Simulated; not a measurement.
Runs of the program on Te. It takes space group C2/m (No. 12, monoclinic). The conventional cell has a = 7.641 Å, b = 4.296 Å, c = 5.977 Å, α = 90.00°, β = 90.90°, γ = 90.00°. Te (site symmetry 2/m) is surrounded by 6 Te at 3.09 to 3.31 Å. Around Te (site symmetry m) lie 6 Te at 3.03 to 3.47 Å. This isn't the form of Te at room conditions, which is trigonal, of chains.

```csv
task,level,potentials or basis,spin,k mesh,cutoff (eV),smearing,basis error allowed,pressure (GPa),V0 of scaled cells (Å³/atom),B0 (GPa),largest force (eV/Å)
single point,PBEsol,"all-electron LAPW, scalar-relativistic",off,7 × 7 × 5,200,fermi-dirac 0.05 eV,0.001 eV/atom,-1.9,-,-,0.08
phonons,PBEsol,"all-electron LAPW, scalar-relativistic",off,7 × 7 × 5,200,fermi-dirac 0.05 eV,0.002 eV/atom,-,-,-,0.08
density of states,PBEsol,all-electron PAW datasets made for the crystal,off,7 × 7 × 5,140,fermi-dirac 0.05 eV,-,-1.9,-,-,0.08
single point,PBEsol,"all-electron LAPW, scalar-relativistic",off,4 × 4 × 3,183,fermi-dirac 0.03 eV,0.002 eV/atom,-1.7,-,-,0.08
band structure,PBEsol,"all-electron LAPW, scalar-relativistic",off,5 × 5 × 4,183,fermi-dirac 0.05 eV,0.002 eV/atom,-1.8,-,-,(c)
band structure,PBEsol,"all-electron LAPW, scalar-relativistic",off,7 × 7 × 5,183,fermi-dirac 0.05 eV,0.002 eV/atom,-1.9,-,-,0.08
band structure,LDA,"all-electron LAPW, scalar-relativistic",off,7 × 7 × 5,183,fermi-dirac 0.05 eV,0.002 eV/atom,-2.8,-,-,0.06
band structure,r2SCAN,"all-electron LAPW, scalar-relativistic",off,7 × 7 × 5,183,fermi-dirac 0.05 eV,0.002 eV/atom,0.1,-,-,0.01
equation of state,LDA,"all-electron LAPW, scalar-relativistic",off,7 × 7 × 5,-,fermi-dirac 0.05 eV,0.002 eV/atom,-,(b),59,-
equation of state,PBEsol,"all-electron LAPW, scalar-relativistic",off,7 × 7 × 5,-,fermi-dirac 0.05 eV,0.001 eV/atom,-,31.53,(a),-
band structure,PBEsol,"all-electron LAPW, relativistic spinors","SOC, no magnetisation",5 × 5 × 4,183,fermi-dirac 0.05 eV,0.002 eV/atom,-1.5,-,-,0.03
equation of state,r2SCAN,"all-electron LAPW, scalar-relativistic",off,7 × 7 × 5,-,fermi-dirac 0.05 eV,0.002 eV/atom,-,32.75,52,-
```

Alike in all rows: cell as given.

Question: Estimate the missing entries.

Answer: (a) 56; (b) 30.97; (c) 0.02.

Caveats: the cell was scaled at fixed shape and fractional positions, which overstates the stiffness of a crystal with free parameters, most of all of layers and chains (some runs); the k mesh is thin for a metal, which can move the energy by tens of meV per atom (some runs); a metal's response needs a denser mesh (some runs); some modes are imaginary (some runs); the program warned that the printed levels may be off, so bands, gaps and densities of states are rough (some runs); spin-orbit coupling is left out, which moves the levels of the heavy elements (some runs); an odd mesh through Γ misses points on the zone boundary, where band edges often lie (some runs).

Not every run made on this cell is shown here.

Run times: 12 timed runs behind this took 4.8 s to 4.4 min of wall time each (median 19 s), on 2 threads of various Arm Neoverse and Intel Xeon processors. Among them: PBEsol band structure (2 runs, 3 atoms), 10 to 11 s each; PBEsol single point (2 runs, 3 atoms), 4.8 to 23 s each; r2SCAN band structure (3 atoms), 15 s; PBEsol band structure with spin-orbit coupling (3 atoms), 1.9 min; r2SCAN equation of state (3 atoms), 2.1 min; PBEsol phonon run, 4.4 min. Launch command of the longest: `dft run input.yaml --threads 2 --pin off --max-ram 8192MiB --backend cpu --events-out ev --progress --plain --runs-dir out`. This isn't a like-for-like benchmark. The hosts were shared, and the program was a development build.
